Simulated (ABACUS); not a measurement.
**TiRu under changes of volume**

One of the cells (14.425 Å³/atom); the others are scaled copies at fixed shape and fractional positions:

```
Ru Ti
1.0
     3.06700    0.00000    0.00000
     0.00000    3.06700    0.00000
     0.00000    0.00000    3.06700
Ru Ti
1 1
Cartesian
  0.0000 0.0000 0.0000
  1.5335 1.5335 1.5335
```

* Program: ABACUS 3.10.1
* Functional: PBE
* Potentials or basis: PseudoDojo NC SR 0.4.1 PBE standard
* Cutoff: 1361 eV
* Density cutoff: 5442 eV
* Basis: DZP LCAO (the cutoffs set its grid)
* k mesh: 9 × 9 × 9
* Occupations: fermi-dirac, width 0.05 eV
* Spin: no spin polarisation

```tsv
volume (Å³/atom)	energy over the lowest point (meV/atom)	pressure (GPa)
13.559	68.83	20.6
13.848	37.13	14.6
14.136	15.80	9.2
14.425	3.64	4.3
14.713	0.00	-0.2
15.002	?	?
15.290	14.74	-7.7
```

What does the run at 15.002 Å³/atom give?

Energy over the lowest point 3.99 meV/atom; pressure -4.1 GPa.

Worked out: A Birch-Murnaghan fit of order 3 (a polynomial in V^(-2/3)) to the other rows has its minimum at 14.70 Å³/atom with B0 = V·E''(V) = 216 GPa and B' = 4.0. It gives 3.92 meV/atom at 15.002 Å³/atom, against the run's 3.99, and -dE/dV = -4.2 GPa, against -4.1.

Energies are extrapolated to zero smearing.

Caveats: the atomic orbitals were generated for these runs and aren't a published set; the basis of atomic orbitals isn't converged, which shifts pressures, moduli and gaps.

Time and hardware: 7 timed runs behind this (PBE equation of state; inputs of 2 atoms) needed 6.3 to 7.1 s of wall time each (median 6.6 s), on 4 MPI ranks of AMD EPYC 7B13 (Zen 3). Launch command: `OMP_NUM_THREADS=1 mpirun -np 4 abacus > log`. The hosts were shared with other jobs, which can slow a run.
